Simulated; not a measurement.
**Lu2CCl2 (R-3m): the band gap by level of theory**

All numbers come from an electronic-structure code. No magnetic order and no zero-point or thermal motion.

The cell is Lu2CCl2 (R-3m) from a database of computed structures; cell and atoms were relaxed with r2SCAN+rVV10. It is trigonal, R-3m (No. 166); a = 3.578 Å, c = 27.101 Å in the conventional setting, 20.03 Å³ an atom. Around Lu lie 3 C at 2.43 Å and 3 Cl at 2.69 Å; around C lie 6 Lu at 2.43 Å; around Cl lie 3 Lu at 2.69 Å.

```
Lu C Cl
1.0
     1.78882    1.03277    9.03364
    -1.78882    1.03277    9.03364
     0.00000   -2.06555    9.03364
Lu C Cl
2 1 2
Direct
  0.11909 0.11909 0.11909
  0.88091 0.88091 0.88091
  0.50000 0.50000 0.50000
  0.72227 0.72227 0.72227
  0.27773 0.27773 0.27773
```

Band edges at fixed r2SCAN+rVV10 geometry:
```tsv
level	k mesh	gap (eV)	kind	edges	least direct gap (eV)	rough cost
LDA	8×8×8	0.78	indirect	Γ → L	0.91	21 core-seconds
PBE	8×8×8	0.89	indirect	Γ → L	1.02	21 core-seconds
PBE+SOC	8×8×8	0.87	indirect	Γ → L	0.98	3 core-minutes
r2SCAN	8×8×8	1.19	indirect	Γ → L	1.33	40 core-seconds
HSE06	6×6×6	1.70	indirect	Γ → L	1.85	14 core-minutes
PBE0	6×6×6	2.38	indirect	Γ → L	2.53	15 core-minutes
```
PBE, PBE+SOC: smearing of 0.02 eV; the others have fixed occupations.
Wave cutoffs: 420 eV, 500 eV (r2SCAN). Run but not listed, since they were read on a mesh alone, on too coarse a mesh, or into states of the vacuum: LC-ωPBE.
Costs come from shared machines and give only the order; PBE's includes the band path. The runs had 4 threads of Arm Neoverse V2 (shared host).

HSE06 gives an indirect gap of 1.70 eV, from Γ to L; the least direct gap is 1.85 eV at L. Spin-orbit coupling changes the PBE gap by -0.020 eV, to 0.87 eV.

r2SCAN covers 37 % of the step from PBE to HSE06, while HSE06 needs about 25 times r2SCAN's rough cost (on a coarser mesh). Spin-orbit coupling moves PBE's least or direct gap by up to 0.035 eV, so it can be left out where a tenth of an eV counts. All these functionals give a gap of the same kind, indirect.

Only the levels marked +SOC include spin-orbit coupling.
